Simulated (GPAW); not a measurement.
Crystal: AlIr.

```
Ir Al
1.0
     2.99455    0.00000    0.00000
     0.00000    2.99455    0.00000
     0.00000    0.00000    2.99455
Ir Al
1 1
Cartesian
  1.4973 1.4973 1.4973
  0.0000 0.0000 0.0000
```

The cell comes from a database or a generator and needn't be the stable form of this composition.

Base run:

```yaml
Program: GPAW 26.7.0
Functional: LDA
Potentials_or_basis: the program's PAW data sets (release 1.2.1) made for this functional
Cutoff: 600 eV
Basis: pw
k_mesh: 9 × 9 × 9
Occupations: fermi-dirac, width 0.05 eV
Spin: no spin polarisation
```

Its results: pressure -5.9 GPa.

Task: The run is repeated on the same cell with these changes: functional from LDA to PBEsol; potentials or basis from the program's PAW data sets (release 1.2.1) made for this functional to PAW data sets generated in the run's folder for this functional. What comes out?

Result: Pressure -0.8 GPa.

Not every run made on this cell is shown here.

Wall times with 2 atoms in the input: LDA band structure, 28 s; PBEsol band structure, 32 s. They ran on one thread of Arm Neoverse V2. Each time covers all that its run computed. The hosts were shared with other jobs.
